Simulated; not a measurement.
# TiOs: how the settings move a single-point run

Aim: see which settings change the result for TiOs, by how much, and at what cost.

Computed with an electronic-structure code (reference: DFT, PBEsol, all-electron LAPW, scalar-relativistic, unless a step's input says otherwise).

**1. The starting structure**

The structure is cubic, space group Pm-3m (No. 221). Conventional cell: a = 3.080 Å, b = 3.080 Å, c = 3.080 Å, α = 90.00°, β = 90.00°, γ = 90.00°. Around Ti (site symmetry m-3m) lie 8 Os at 2.67 Å. Os (site symmetry m-3m) has 8 Ti at 2.67 Å as nearest neighbours.

As a file:

```cif
data_structure
_symmetry_space_group_name_H-M 'Pm-3m'
_symmetry_Int_Tables_number 221
_cell_length_a 3.0800
_cell_length_b 3.0800
_cell_length_c 3.0800
_cell_angle_alpha 90.000
_cell_angle_beta 90.000
_cell_angle_gamma 90.000
_cell_volume 29.22
loop_
_atom_site_label
_atom_site_type_symbol
_atom_site_symmetry_multiplicity
_atom_site_Wyckoff_symbol
_atom_site_fract_x
_atom_site_fract_y
_atom_site_fract_z
_atom_site_occupancy
Ti1 Ti 1 b 0.50000 0.50000 0.50000 1
Os1 Os 1 a 0.00000 0.00000 0.00000 1
```

**2. Reference**

Contents of input.yaml:

```yaml
crystal:
  lattice:
    - [3.08, 0.0, 0.0]
    - [0.0, 3.08, 0.0]
    - [0.0, 0.0, 3.08]
  atoms:
    - { symbol: Ti, position: [0.5, 0.5, 0.5] }
    - { symbol: Os, position: [0.0, 0.0, 0.0] }
magnetization:
  spin_polarized: true
  initial_magnetization: 0.0
  spin_locking: { lock_magnetization: hard }
kpoints:
  mp_grid: { grid: [11, 11, 11] }
scf:
  occupations: { method: fermi_dirac, width: 0.08 }
  lower_state_search: "off"
hamiltonian:
  xc: pbesol
  pseudopotentials: { kind: all_electron, lapw: { basis_error: 0.0005 } }
output:
  forces: true
  stress: true
  eigenvalues: false
```

Run with:

```
$ dft run input.yaml --threads 1 --pin off --max-ram 3072MiB --backend cpu --events-out ev --progress --plain --runs-dir out
```

**3. Changing settings: preconditioner kerker, xc revpbe**

input.yaml: that of step 2 with these lines changed.

```diff
@@ -17,4 +17,5 @@
   lower_state_search: "off"
+  mixing: { preconditioner: kerker }
 hamiltonian:
-  xc: pbesol
+  xc: revpbe
   pseudopotentials: { kind: all_electron, lapw: { basis_error: 0.0005 } }
```

Q: Predict the outcome of this session. Wanted: for each run, ending; energy change; pressure; gap; force.

As calculated:

| run | ending | energy change | pressure (GPa) | gap (eV) | force (eV/Å) | cycles | time |
| --- | --- | --- | --- | --- | --- | --- | --- |
| reference | converged | - | -4.6 | 0.00 | 0.00 | 10 | 24 s |
| 1: preconditioner kerker, xc revpbe | converged | not comparable | 6.4 | 0.00 | 0.00 | 10 | 27 s |

Residual by cycle in the longest SCF loop of each run; runs are numbered as in the table. The quantity is the density residual dr2, in eV.

| cycle | reference | run 1 |
| --- | --- | --- |
| 1 | 0.342 | 0.372 |
| 2 | 0.0567 | 0.0597 |
| 3 | 0.102 | 0.0915 |
| 4 | 0.0113 | 0.0117 |
| 5 | 0.00772 | 0.00744 |
| 6 | 5.2e-4 | 5.4e-4 |
| 7 | 6.4e-5 | 7.0e-5 |
| 8 | 2.8e-6 | 2.7e-6 |
| 9 | 1.8e-7 | 2.4e-7 |
| 10 | 2.5e-9 | 2.6e-9 |

Total energies don't compare across a change of functional; the pressure goes from -4.6 to 6.4 GPa. At this fixed cell a higher pressure means that this functional prefers a larger volume than the reference.

Of two timed runs behind this (inputs of 2 atoms), the shorter took 24 s of wall time and the longer 27 s, on one thread of Arm Neoverse V1. The hosts were shared, so the times are rough. The program was a development build.
